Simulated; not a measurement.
## MgAu: do energies and stresses tell the same story?

All numbers below come from DFT PBEsol, scalar-relativistic, plane waves, PAW.

Settings: cutoff 420 eV, Γ-centred mesh 14×14×14 on the computed 2-atom cell, Gaussian smearing of 0.10 eV; no spin polarisation.

Relaxed cell: Pm-3m, a = 3.258 Å, b = 3.258 Å, c = 3.258 Å, α = 90.00°, β = 90.00°, γ = 90.00°, 2 atoms in the primitive cell. Whether it is the stable form of this composition wasn't checked.

Energies at zero smearing and pressures from the stress tensor, at volumes with shape and atoms relaxed:
```csv
V (Å³/atom),E − E(first) (meV/atom),P (GPa)
15.216,0.00,16.22
15.735,-43.85,11.05
16.253,-72.38,6.72
16.772,-88.07,3.09
17.291,-92.99,0.04
17.810,-88.85,-2.53
18.328,-77.09,-4.67
19.020,-51.68,-7.01
```

Question: Check P = −dE/dV between neighbouring volumes, and get the bulk modulus from the pressures alone.

Answer: With 1 eV/Å³ = 160.2 GPa:
```tsv
middle V (Å³/atom)	−ΔE/ΔV (GPa)	mean P (GPa)
15.475	13.545	13.634
15.994	8.810	8.883
16.513	4.847	4.902
17.032	1.519	1.561
17.550	-1.279	-1.245
18.069	-3.631	-3.600
18.674	-5.887	-5.840
```

The two differ by 0.09 GPa at most. The mean of two end pressures misses the average over a step by about ΔV² P″/12, up to 0.08 GPa here; with that taken off 0.01 GPa remains. Around V = 17.291 Å³/atom, the two neighbours give B = −V ΔP/ΔV = 17.291 × 5.61 / 1.037 = 93.5 GPa, against B0 = 92.8 GPa from the Birch–Murnaghan fit of the energies.

Spin–orbit coupling is left out, which can shift energies with elements as heavy as these.

Wall times with 2 atoms in the input, where recorded: PBEsol single point (8 runs), 4.3 to 22 s each; PBEsol cell relaxation, 14 s. They ran on one thread of Arm Neoverse V1. Launch command of the longest: `dft run input.yaml --threads 1 --pin off --max-ram 2560MiB --backend cpu --events-out ev --progress --plain --runs-dir out`. The times give a sense of scale, and aren't a controlled comparison. The hosts were shared, so the times are rough. The program was a development build.
